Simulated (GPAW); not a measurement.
Runs of GPAW 26.7.0 on WC (Qusongite). Symmetry: P-6m2, No. 187, hexagonal system. Conventional cell: a = 2.907 Å, b = 2.907 Å, c = 2.837 Å, α = 90.00°, β = 90.00°, γ = 120.00°. W (site symmetry -6m2) has 6 C at 2.20 Å as nearest neighbours. C (site symmetry -6m2) has 6 W at 2.20 Å as nearest neighbours. 

```tsv
task	level	potentials or basis	cell	band path	band points	optimizer	fmax	max steps	gap on the mesh (eV)	pressure (GPa)	relaxed volume (Å³/atom)
band structure	revPBE	the program's PAW data sets (release 1.2.1) made for this functional, pw	as given	GMKGALHA,LM,KH	60	-	-	-	-	9.1	-
relaxation of cell and atoms	revPBE+D4	the program's PAW data sets (release 1.2.1) made for this functional, pw	relaxed to 20 GPa	-	-	FIRE	0.02 eV/Å	100	none	19.7	-
relaxation of cell and atoms	BLYP+D3(BJ)	PAW data sets generated in the run's folder for this functional, pw	relaxed	-	-	LBFGS	0.05 eV/Å	100	none	0.1	(a)
band structure	RPBE	the program's PAW data sets (release 1.2.1) made for this functional, pw	as given	GMKGALHA,LM,KH	100	-	-	-	-	10.5	-
relaxation of cell and atoms	RPBE	the program's PAW data sets (release 1.2.1) made for this functional, pw	relaxed	-	-	BFGS	0.02 eV/Å	40	none	-0.1	10.66
```

Alike in all rows: no spin polarisation; k mesh 10 × 10 × 9; cutoff (eV) 800; smearing fermi-dirac 0.05 eV.

**Question.** Estimate the missing entries.

**Answer.** (a) 10.35.

Caveats: the real-space grid changes only in steps as the cell moves (some runs); spin-orbit coupling is left out, which moves the levels of the heavy elements (some runs); pairwise dispersion overbinds metals, which lowers pressure and volume (some runs).

A k mesh can miss the band edges, and the runs leave out spin-orbit coupling on W.

A gap of «none» marks a metal or a gap under the smearing width.

Wall-clock times with 2 atoms in the input: revPBE band structure, 30 s; RPBE band structure, 37 s; BLYP+D3(BJ) cell relaxation, 49 s; RPBE cell relaxation, 79 s; revPBE+D4 cell relaxation, 6.9 min. They ran on one thread of Arm Neoverse V1. Each time covers all that its run computed. The hosts were shared with other jobs.
